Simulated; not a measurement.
# Li6TeO6, one structure, two calculations

Cell: a Materials Project structure (computed, not necessarily an observed phase), taken as it stands.

Space group R-3:H (No. 148); a = 5.8195, c = 13.7140 Å, γ = 120.00°.

```csv
site,Wyckoff,site symmetry,x,y,z
Li,18f,1,0.2801,0.9221,0.4369
Te,3a,-3.,0.0000,0.0000,0.0000
O,18f,1,0.3128,0.9311,0.5841
```

One atom of each set is listed; the run and its k-mesh use a cell of 13 atoms with edges of 5.67, 5.67, 5.67 Å.

First run. The numbers come from a DFT calculation (PBE, plane waves and PAW, scalar-relativistic, 420 eV cutoff, Γ-centred 5×5×5 k-points, Fermi–Dirac smearing 0.02 eV).

```csv
site,V_zz (10²¹ V/m²),η
Li,-0.18,0.65
Te,0.65,0.00
O,10.99,0.18
```

Second run. The same atoms and settings, except that the functional is r2SCAN and the cutoff is 500 eV.

Q: Given the first result, estimate the second.

A: 

```tsv
site	V_zz	η	change of V_zz
Li	-0.18	0.61	0.00
Te	0.72	0.00	+0.07
O	11.27	0.18	+0.28
```

The largest change of V_zz is on O, from 10.99 to 11.27. In per cent, |V_zz| changes by +10 on Te, +3 on O (all sites that start above 0.5).

Without spin–orbit coupling the gradients at and beside Te can be off by some per cent, at some sites by more. With these PAW files V_zz is typically within 2 to 3 % of all-electron values, but misses above 10 % occur on Li.
For the second run: At this cell the r2SCAN pressure is -5 GPa, so with r2SCAN the cell would shrink if it were relaxed. The entry's cell may itself be off. The largest force is 0.5 eV/Å, so the atoms aren't at the calculated equilibrium and relaxing them would move these values.

Cost: of two timed runs behind this (inputs of 13 atoms), the shorter took 14 s of wall time and the longer 30 s, on one thread of Arm Neoverse V2. Launch command: `dft run input.yaml --threads 1 --pin off --max-ram 2560MiB --backend cpu --events-out ev --progress --plain --runs-dir out`. The hosts were shared, so the times are rough. The program was a development build.
